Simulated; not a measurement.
The system is NiPt.

```xyz
2
Lattice="1.3536 0.7815 4.2296 -1.3536 0.7815 4.2296 0.0000 -1.5630 4.2296" Properties=species:S:1:pos:R:3 pbc="T T T"
Pt    0.0000    0.0000    6.3445
Ni    0.0000    0.0000    0.0000
```

The cell comes from a database or a generator and needn't be the stable form of this composition.

Base run:

| Item | Value |
| --- | --- |
| Program | unnamed code |
| Functional | PBEsol |
| Potentials or basis | all-electron LAPW, scalar-relativistic |
| Cutoff | 289 eV |
| Density cutoff | 1156 eV |
| Basis error allowed | 0.001 eV/atom |
| k mesh | 11 × 11 × 11 |
| Occupations | fermi-dirac, width 0.05 eV |
| Spin | collinear spin, ferromagnetic start |
| Starting moments | [0.0, 1.0] μB |
| Hubbard terms | Ni d U = 6 eV, Pt d U = 6 eV |

Its results: band gap on the k mesh none (metal or under the smearing width); pressure 3.9 GPa; net moment 1.20 μB per cell; site moments Pt +0.08; Ni +1.18 μB.

Problem. The run is repeated on the same cell with these changes: hubbard terms from Ni d U = 6 eV, Pt d U = 6 eV to Ni d U = 8 eV, Pt d U = 8 eV. What comes out?

Solution. Band gap on the k mesh none (metal or under the smearing width); pressure 8.9 GPa; net moment 1.32 μB per cell; site moments Pt +0.04; Ni +1.33 μB.

Caveats: the magnetic state may not be the lowest; U is the effective U less J, on atomic orbitals that reach past the spheres; the U is typed as a test and isn't derived for this compound.

Not every run made on this cell is shown here.

Cost: of two timed runs behind this (inputs of 2 atoms), the shorter took 3.9 min of wall time and the longer 4 min, on 2 threads of Arm Neoverse V1. Launch command: `dft run input.yaml --threads 2 --pin off --max-ram 6144MiB --backend cpu --events-out ev --progress --plain --runs-dir out`. The hosts were shared with other jobs. The program was a development build.
